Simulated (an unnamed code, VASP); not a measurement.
One calculation of Li2S, two programs

```
Li S
1.0
     0.00000    2.82744    2.82744
     2.82744    0.00000    2.82744
     2.82744    2.82744    0.00000
Li S
2 1
Direct
  0.75000 0.75000 0.75000
  0.25000 0.25000 0.25000
  0.00000 0.00000 0.00000
```

The cell comes from a database or a generator and needn't be the stable form of this composition.

Alike in both runs: functional PBEsol; k mesh 8 × 8 × 8; occupations gaussian, width 0.02 eV; no spin polarisation.

The unnamed code relaxed the structure, and its values are those at the end. VASP's run is a single point on that final structure, the one shown.

```csv
,VASP,unnamed code
version,VASP 6.6.1,unnamed code
potentials or method,"VASP PAW PBE potentials, release 64 (Li_sv, S)","scalar-relativistic, plane waves, PAW"
plane-wave cutoff (eV),520,420
valence electrons in the cell,12,12
```

```csv
,VASP,unnamed code,unnamed code less VASP
gap on the k mesh at the Fermi level (eV),3.20,3.20,+0.001
least direct gap on the mesh (eV),4.22,4.21,-0.010
```

 A k mesh can miss the band edges.

Run times:

- unnamed code: 1.2 s of wall time on 4 threads of an Arm Neoverse V2, started by `dft run input.yaml --threads 4 --pin off --max-ram 6144MiB --backend cpu --events-out ev --progress --plain --runs-dir out`.

Each time is that of a single run on a shared host, so it is rough. The unnamed code's time covers its whole relaxation, of 4 steps. The unnamed code was a development build. These times show the scale of the cost.
